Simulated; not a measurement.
**HfO2: Ta on a Hf site**

Computed with a plane-wave PAW code (scalar-relativistic, PAW set soft_2): PBE, collinear spin where a state has unpaired electrons to hold, 420 eV cutoff, k-mesh 2×2×2 shifted by half a step.

The relaxed host crystal (Kohn–Sham gap 4.04 eV over the whole zone):

```
CELL_PARAMETERS angstrom
5.16092 0.00000 -0.00536
0.00000 5.21212 0.00000
-0.89312 0.00000 5.27689
ATOMIC_POSITIONS crystal
Hf 0.27573 0.45706 0.70837
Hf 0.72427 0.95706 0.79163
Hf 0.72427 0.54294 0.29163
Hf 0.27573 0.04294 0.20837
O 0.44918 0.74279 0.97665
O 0.55082 0.24279 0.52335
O 0.55082 0.25721 0.02335
O 0.44918 0.75721 0.47665
O 0.06712 0.32865 0.34842
O 0.93288 0.82865 0.15158
O 0.93288 0.67135 0.65158
O 0.06712 0.17135 0.84842
```

Supercell of 24 atoms, rows of the matrix [[-1,0,-1],[1,1,0],[1,-1,0]] times the cell vectors; Ta on a Hf site at (0.276, 0.457, 0.708) in fractions of the cell above. Atoms are relaxed at the host's cell; charged cells sit in a uniform background. The cell loses 1 of its 8 Hf, so this is a heavily doped crystal.

Q: How does the lattice relax around the defect, and where do the electrons go?

A: Distances from the Ta atom (Å), by shell of the perfect crystal:

```csv
shell,perfect crystal,charge +1,charge 0
2 O,2.06 (2.05 to 2.07),1.97 (1.94 to 1.99),2.04 (2.02 to 2.05)
3 O,2.16 (2.15 to 2.17),2.08,2.12 (2.07 to 2.15)
2 O,2.27,2.24 (2.21 to 2.27),2.24 (2.23 to 2.25)
```

| charge | moment of the cell (μB) | moment on Ta (μB) | gap of the cell on the mesh (eV) | carriers |
| --- | --- | --- | --- | --- |
| +1 | 0.00 | 0.00 | 3.73 | none in the bands |
| 0 | 1.00 | 0.31 | 0.20 | none in the bands |

On this mesh the host's own supercell has a gap of 4.31 eV.

Formation energy of the neutral defect: 3.31 eV, taking atoms from and to the elements' standard states (no corrections for gases), so it belongs to those chemical potentials alone.

Relaxed cell at charge 0:

```
HfO2 Ta_Hf charge 0
1.0
    -4.2678    0.0000   -5.2715
     5.1609    5.2121   -0.0054
     5.1609   -5.2121   -0.0054
Ta Hf O
1 7 16
Direct
  0.2933 0.0111 0.5591
  0.2919 0.5125 0.0556
  0.2099 0.4400 0.4895
  0.2073 0.9454 0.9895
  0.7084 0.4871 0.9441
  0.7075 0.9866 0.4452
  0.7911 0.0555 0.0140
  0.7922 0.5542 0.5118
  0.0239 0.0999 0.3588
  0.0236 0.6076 0.8648
  0.4772 0.1377 0.8919
  0.4791 0.6356 0.3954
  0.9777 0.3923 0.1374
  0.9796 0.8928 0.6336
  0.5227 0.3596 0.6060
  0.5227 0.8675 0.1112
  0.6433 0.0269 0.6924
  0.6507 0.5221 0.1948
  0.8464 0.8053 0.9715
  0.8526 0.3042 0.4778
  0.3525 0.4818 0.8070
  0.3468 0.9809 0.3082
  0.1530 0.6987 0.5234
  0.1465 0.1949 0.0169
```

Caveats: semilocal functionals make gaps too small, which shifts levels too; small supercell, so energies and levels can be off by tenths of an eV; only one start was made, so other minima are possible.

Timing: 7 of the runs behind this needed 2.1 s to 3.2 min of wall time each (median 25 s), on 8 threads of Arm Neoverse V2. Among them: PBE single point (24 atoms), 2.1 s; PBE cell relaxation (2 runs, 12 atoms), 25 s each; PBE relaxation (2 runs, 24 atoms), 33 to 76 s each; PBE phonon run, 3.2 min. Launch command: `dft run input.yaml --threads 8 --pin off --max-ram 16384MiB --backend cpu --events-out ev --progress --plain --runs-dir out`. This isn't a like-for-like benchmark. The machines were shared, and the program was a development build.
